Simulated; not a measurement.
SrIr2: computed properties

All numbers below come from an electronic-structure code, DFT PBEsol, scalar-relativistic, plane waves, PAW.

Plane waves to 420 eV, a k mesh through Γ of 8×8×8 on the computed 6-atom cell and Gaussian smearing (0.10 eV); no spin polarisation.

The structure is relaxed at this level of theory with its symmetry kept. Whether it is the stable form of this composition wasn't checked.

```
Sr Ir
1.0
     0.00000    3.81973    3.81973
     3.81973    0.00000    3.81973
     3.81973    3.81973    0.00000
Sr Ir
2 4
Direct
  0.50000 0.50000 0.50000
  0.75000 0.75000 0.75000
  0.12500 0.12500 0.12500
  0.62500 0.12500 0.12500
  0.12500 0.12500 0.62500
  0.12500 0.62500 0.12500
```

Question: Formation energy from the elements' standard states (uncorrected)?

Answer: -0.225 eV/atom.

Question: Density of states at the Fermi level?

Answer: 7.15 states/eV per cell.

Question: Löwdin character within 0.5 eV of the Fermi level?

Answer: Ir 5d 92 %, unprojected 5 %.

Question: Bulk modulus?

Answer: 167 GPa.

Question: Its pressure derivative?

Answer: 4.8.

Question: Bader charges (e)?

Answer: Sr (2 in the cell) 1.25, Ir (4 in the cell) -0.62.

Spin-orbit coupling is left out, which matters for the bands of heavy elements.

Time and hardware: 11 of the runs behind this took 2.6 to 64 s of wall time each (median 8.5 s), on 1 to 4 threads of Arm Neoverse V2 (where recorded). Some hosts were shared with other jobs. The program was a development build.
